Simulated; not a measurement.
Method: DFT PBE, scalar-relativistic, plane waves, PAW. All cells share a 420 eV cutoff and Γ-centred k meshes spaced about 0.3 Å⁻¹ or finer (0.25 for metals, 2π included). Collinear spin where magnetic atoms keep a moment.

Temperature and zero-point effects are left out.

Compare these two cells of MnAs, each relaxed at this level.

A. (ferromagnetic moments up to 2.9 μB)

```xyz
4
Lattice="3.6562 0.0000 0.0000 -1.8281 3.1664 0.0000 0.0000 0.0000 5.5024" Properties=species:S:1:pos:R:3 pbc="T T T"
Mn    0.0000    0.0000    2.7512
Mn    0.0000    0.0000    0.0000
As    0.0000    2.1109    4.1268
As    1.8281    1.0555    1.3756
```

B. (ferromagnetic moments up to 3.6 μB)

```xyz
2
Lattice="0.0000 2.5836 2.5836 2.5836 0.0000 2.5836 2.5836 2.5836 0.0000" Properties=species:S:1:pos:R:3 pbc="T T T"
Mn    0.0000    0.0000    0.0000
As    2.5836    2.5836    2.5836
```

Question: Which form is favoured at zero pressure, and by what margin per atom?

Answer: A is lower, by 149 meV/atom. A has the nickel arsenide type, space group P6_3/mmc (No. 194), 15.9 Å³/atom and no gap on its mesh; B has the rock salt type, space group Fm-3m (No. 225), 17.2 Å³/atom and no gap. Counting As atoms around Mn (those within 1.25 times the shortest such distance or 1.15 times the sum of covalent radii), A and B both have Mn 6. The denser one is the lower, and pressure would at first widen the difference. Both come from trial cells of a structure search. A has the structure into which a cell as deposited in COD relaxes.

The magnetic state reached may not be the lowest. With atoms moved at random, A came back. B had no clear such test and can be a saddle point. Some candidate types were left out of the draw beforehand, so a known form may be missing.

Wall-clock times, where recorded: PBE cell relaxation (4 runs, 2 to 4 atoms), 24 to 80 s each on one thread; PBE phonon run, 3.8 min on 3 threads. They ran on AMD EPYC 9R45 (Zen 5). Launch command of the longest: `dft run input.yaml --threads 3 --pin off --max-ram 7680MiB --backend cpu --events-out ev --progress --plain --runs-dir out`. This isn't a like-for-like benchmark. The hosts were shared, and the program was a development build.
